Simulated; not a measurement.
A calculation with the program of TiS2 (native input, structure typed inline):

File input.yaml:

```yaml
crystal:
  lattice:
    - [3.412, 0.0, 0.0]
    - [-1.706, 2.9548786777, 0.0]
    - [0.0, 0.0, 5.695]
  atoms:
    - { symbol: Ti, position: [0.0, 0.0, 0.0] }
    - { symbol: S, position: [0.6666666667, 0.3333333333, 0.75] }
    - { symbol: S, position: [0.3333333333, 0.6666666667, 0.25] }
hamiltonian:
  xc: pbe
  pseudopotentials: { kind: paw }
  dispersion: d3bj
  hubbard:
    sites: [{ species: Ti, l: d, u_eff: 7.0 }]
    projectors: all-electron-atomic
    double_counting: amf
kpoints:
  mp_grid: { grid: [9, 9, 5] }
scf:
  occupations: { method: methfessel_paxton, width: 0.1 }
  n_extra_bands: 7
output:
  forces: true
  stress: true
  eigenvalues: true
  dos: { projected: false, de: 0.05, nscf_kmesh: { grid: [14, 14, 8] } }
```

Potentials or basis: built-in PAW.

The run is started by

```bash
$ dft run input.yaml --threads 2 --pin off --max-ram 5120MiB --backend cpu --events-out ev --progress --plain --runs-dir out
```

Question: Write the same calculation in another form: ASE script, structure from a CIF.

Answer: As run:

File run.py:

```python
import json

import ase.io
import numpy as np

import dft as az

atoms = ase.io.read("TiS2.cif")
atoms.info.pop("occupancy", None)

calculation = (
    az.Crystal.from_ase(atoms)
    .calculation()
    .kpoints(9, 9, 5)
    .functional("pbe", dispersion="d3bj")
    .pseudopotentials(kind="paw")
    .hubbard(projectors="all-electron-atomic", double_counting="amf")
    .hubbard("Ti", "d", u_eff=7.0)
    .scf(extra_bands=7)
    .occupations(method="methfessel_paxton", width=0.1)
    .density_of_states(energy_step=0.05, projected=False, nscf_kmesh=(14, 14, 8))
    .forces()
    .stress()
    .band_table(publish=True)
)
outcome = calculation.run(threads=2, events_out="events.jsonl")

report = outcome.report
for line in open("events.jsonl"):
    event = json.loads(line)
    if event["event"] == "scf_iter":
        d = event["data"]
        print(f"SCF {d['iter']:3d}  HF = {d['harris_foulkes_ev']:.6f} eV  dr2 = {d['dr2_ev']:.2e} eV")
    elif event["event"] in ("relax_step", "md_step"):
        d = event["data"]
        print(f"{event['event']} {d['step']:3d}  E = {d['lagrangian_ev']:.6f} eV")
np.set_printoptions(precision=5, suppress=True, linewidth=110)
print("converged:", report["converged"], "after", report["n_iterations"], "iterations")
print(f"free energy {report['free_energy_ev']:.6f} eV, Fermi level {report['fermi_energy_ev']:.4f} eV")
for key in ("band_edges_ev", "magnetization_mub", "site_moments_mub", "site_moments_nc_mub", "forces_ev_ang",
                "stress_gpa"):
    if report.get(key) is not None:
        print(key, np.array(report[key]), sep="\n")
```

TiS2.cif

```cif
data_TiS2
_cell_length_a 3.41200000
_cell_length_b 3.41200000
_cell_length_c 5.69500000
_cell_angle_alpha 90.00000000
_cell_angle_beta 90.00000000
_cell_angle_gamma 120.00000000
_space_group_name_H-M_alt 'P-3m1'
_space_group_name_Hall '-P 3 2"'
_space_group_IT_number 164
loop_
_space_group_symop_operation_xyz
'x,y,z'
'-x,-y,-z'
'-y,x-y,z'
'y,-x+y,-z'
'-x+y,-x,z'
'x-y,x,-z'
'y,x,-z'
'-y,-x,z'
'x-y,-y,-z'
'-x+y,y,z'
'-x,-x+y,-z'
'x,x-y,z'
loop_
_atom_site_label
_atom_site_type_symbol
_atom_site_symmetry_multiplicity
_atom_site_Wyckoff_symbol
_atom_site_fract_x
_atom_site_fract_y
_atom_site_fract_z
_atom_site_occupancy
Ti1 Ti 1 a 0.0000000000 0.0000000000 0.0000000000 1
S1 S 2 d 0.6666666667 0.3333333333 0.7500000000 1
```

Potentials or basis: built-in PAW.

Command:

```sh
$ python run.py
```

Both were run:

|  | native input, structure typed inline | ASE script, structure from a CIF |
| --- | --- | --- |
| Pressure | 2.0 GPa | 2.0 GPa |
| Largest force | 0.013 eV/Å | 0.013 eV/Å |
| Band gap on the k mesh | 1.17 eV, indirect (least direct gap 1.49 eV) | 1.17 eV, indirect (least direct gap 1.49 eV) |

Keys that steer only the numerical path or the files written may differ.

Caveat: odd divisions of the mesh miss points on the zone boundary, where band edges often lie, so the gap on the mesh can be too wide.

Timing: of two timed runs behind this (inputs of 3 atoms), the shorter needed 6.3 s of wall time and the longer 8.2 s, on 2 threads of Intel Xeon Platinum 8259CL (Skylake/Cascade Lake). The hosts were shared, and the program was a development build.
